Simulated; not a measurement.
## NbRh: single point with PBE

NbRh:

```
Rh Nb
1.0
     2.84200    0.00000    0.00000
     0.00000    2.84200    0.00000
     0.00000    0.00000    3.80900
Rh Nb
1 1
Cartesian
  1.4210 1.4210 1.9045
  0.0000 0.0000 0.0000
```

* Program: an electronic-structure code
* Task: single point
* Functional: PBE
* Potentials or basis: built-in PAW
* Cutoff: 420 eV (not typed: the program's choice for these potentials)
* k mesh: 9 × 9 × 7
* Occupations: gaussian, width 0.027 eV
* Spin: no spin polarisation

- Pressure: 7.2 GPa
- Band gap on the k mesh: none (metal or under the smearing width)

Stress tensor (GPa, compression positive):
```
5.88 0.00 0.00
0.00 5.88 0.00
0.00 0.00 9.99
```

Levels at points of the mesh, in eV from the Fermi level:
| k point | band 12 | band 13 | band 14 | band 15 | band 16 | band 17 | band 18 | band 19 |
| --- | --- | --- | --- | --- | --- | --- | --- | --- |
| (0.00, 0.00, 0.00) | -2.25 | -2.25 | -0.92 | -0.70 | 1.22 | 4.18 | 4.18 | 4.42 |

It took 0.76 s on 2 threads of Arm Neoverse V2, on a shared host, peak memory 0.31 GiB.
